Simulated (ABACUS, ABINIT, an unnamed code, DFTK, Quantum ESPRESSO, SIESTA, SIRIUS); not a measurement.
# YSb: 7 runs at one level of theory

```
Sb Y
1.0
     0.00000    3.09500    3.09500
     3.09500    0.00000    3.09500
     3.09500    3.09500    0.00000
Sb Y
1 1
Cartesian
  0.0000 0.0000 0.0000
  3.0950 3.0950 3.0950
```

Alike in all runs: task single point; functional PBEsol; k mesh 8 × 8 × 8; occupations fermi-dirac, width 0.05 eV; no spin polarisation; no spin-orbit coupling. A missing gap at this level doesn't show that the real crystal is a metal. Pressure is positive in compression and, in plane waves, holds the error of the finite cutoff.

```csv
program and potentials,plane-wave cutoff (eV),notes,band gap (eV),pressure (GPa)
"SIRIUS, PseudoDojo 0.4.1 PBEsol standard (scalar relativistic)",1102,-,no gap,-2.16
"ABINIT, PseudoDojo NC SR PBEsol v0.4.1 standard",1088,-,no gap,-2.18
"DFTK, PseudoDojo SR PBEsol 0.4.1 standard (PBEsol)",1088,-,no gap,-2.18
"ABACUS, PseudoDojo NC SR 0.4.1 PBEsol standard, plane waves",1102,-,no gap,-2.15
"SIESTA, files PseudoDojo sr-pbesol-0.4.1-standard, DZP (energy shift 0.003 Ry; two zetas on semicore shells)",-,atomic basis,no gap,-2.09
"Quantum ESPRESSO, GBRV 1.5 PBEsol",612,-,no gap,-2.30
"unnamed code, all-electron LAPW, scalar-relativistic",-,-,no gap,-2.13
```

None finds a gap. The pressure spans -2.30 (Quantum ESPRESSO, GBRV 1.5 PBEsol) to -2.09 GPa (SIESTA, files PseudoDojo sr-pbesol-0.4.1-standard, DZP (energy shift 0.003 Ry; two zetas on semicore shells)), with all-electron results at -2.13. Rows in atomic bases carry the error of their basis and grid, which can be large.

The functional is the same throughout but for its coding, so the spread measures potentials, basis and numerics; runs on potential files found faulty are left out.

Run times: PBEsol single point in Quantum ESPRESSO, 18 s on 2 MPI ranks. The hosts were shared with other jobs. The unnamed code was a development build. The version of Quantum ESPRESSO was 7.5.
